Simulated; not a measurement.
Al2O3 (P-3m1), a vibration from a frozen displacement

The calculation used an electronic-structure code, DFT PBE+D3(BJ), scalar-relativistic, plane waves, PAW. Settings: plane waves to 420 eV, k-mesh 12×12×4 (Γ-centred), Gaussian smearing 0.05 eV. No spin polarisation. Energies are free energies at this smearing, counted from the undisturbed cell; pressure is positive in compression.

The starting cell (relaxed at this level; this form isn't the usual structure):

```
Al O
1.0
     2.99632    0.00000    0.00000
    -1.49816    2.59489    0.00000
     0.00000    0.00000    7.44895
Al O
2 3
Direct
  0.00000 0.00000 0.27529
  0.00000 0.00000 0.72471
  0.33333 0.66667 0.19534
  0.66667 0.33333 0.80466
  0.00000 0.00000 0.50000
```

Every O atom is moved by x along the Cartesian unit vector (0.707, -0.707, 0.000); the cell and all other atoms stay fixed. The cell's volume is 57.92 Å³; the moved atoms weigh 47.997 u together and the others 53.963 u. Some rows repeat others by symmetry and weren't run.

```csv
x (Å),ΔE (meV/cell),total force on the moved atoms along the move (eV/Å),pressure (GPa)
-0.2000,552.42,5.8264,3.7604
-0.1750,417.53,4.9736,2.8524
-0.1500,303.32,4.1709,2.0769
-0.1250,208.63,3.4112,1.4289
-0.1000,132.47,2.6868,0.9045
-0.0750,74.05,1.9904,0.5000
-0.0500,32.77,1.3154,0.2130
-0.0250,8.17,0.6542,0.0416
0.0000,0.00,0.0000,-0.0154
0.0250,8.17,-0.6542,0.0416
0.0500,32.77,-1.3154,0.2130
0.0750,74.05,-1.9904,0.5000
0.1000,132.47,-2.6868,0.9045
0.1250,208.63,-3.4112,1.4289
0.1500,303.32,-4.1709,2.0769
0.1750,417.53,-4.9736,2.8524
0.2000,552.42,-5.8264,3.7604
```

Task: What frequency belongs to this motion?

Result: The force constant is k = −dF/dx = 26.169 eV/Å², from the parabola through x = -0.0250, 0 and 0.0250. In every cell the moved atoms swing against the rest, so the mass is μ = m₁m₂/(m₁ + m₂) = 25.403 u, and ν̃ = 521.5 cm⁻¹ × √(|k|/μ) = 529 cm⁻¹. The pattern needn't be a normal mode: ν̃² is then a weighted mean of the squared nonzero frequencies at the zone centre of this cell, taken without macroscopic field, so it lies between the lowest and the highest of them.

Task: How far does the harmonic law reach?

Result: At x = -0.200 Å, kx²/2 = 523.37 meV against the computed 552.42 meV (+5.5 %): the well is still close to harmonic there.

Task: The pressure changes with x². What does that say about the frequency under compression?

Result: With E = k(V)x²/2, k ∝ V^(−2γ) and x scaling with the cell as V^(1/3), P − P0 = −∂E/∂V = (2γ − 2/3) ΔE/V. At x = 0.0500 Å, V(P − P0) = 57.92 × 0.22847 / 160.2 eV = 82.59 meV and ΔE = 32.77 meV, so γ = 1/3 + V(P − P0)/(2ΔE) = 1.59. This is the Grüneisen parameter of the motion under uniform scaling of the cell: shrinking the cell evenly by 1 % in volume raises the frequency by about 1.59 %.

Cost: 9 runs of about 3.3 core-minutes in all, on Arm Neoverse V2 (shared hosts).

The 529 cm⁻¹ reflects mainly the stiffness of the Al–O bonds within the sheets. The coordinates describe layers of fourfold Al, in which the outer oxygens move largely along their short, polar bonds to Al. The central oxygen instead moves across a linear Al–O–Al bridge, which probably adds much less restoring force. The true polar in-plane modes therefore likely separate into a stiffer stretch and a softer bridge bend.

Inversion symmetry removes the odd terms from the energy, so the slight hardening at large displacement is quartic to leading order. The positive Grüneisen parameter of 1.59 fits bonds that stiffen as they shorten. Real hydrostatic compression, however, would probably close the wide gap between the layers first, sparing the Al–O bonds, so the frequency should rise less for the same loss of volume.

The positive curvature doesn't establish that the linear bridge is stable, since stiff sheet bonds could mask a soft or even unstable displacement of the central oxygen alone.
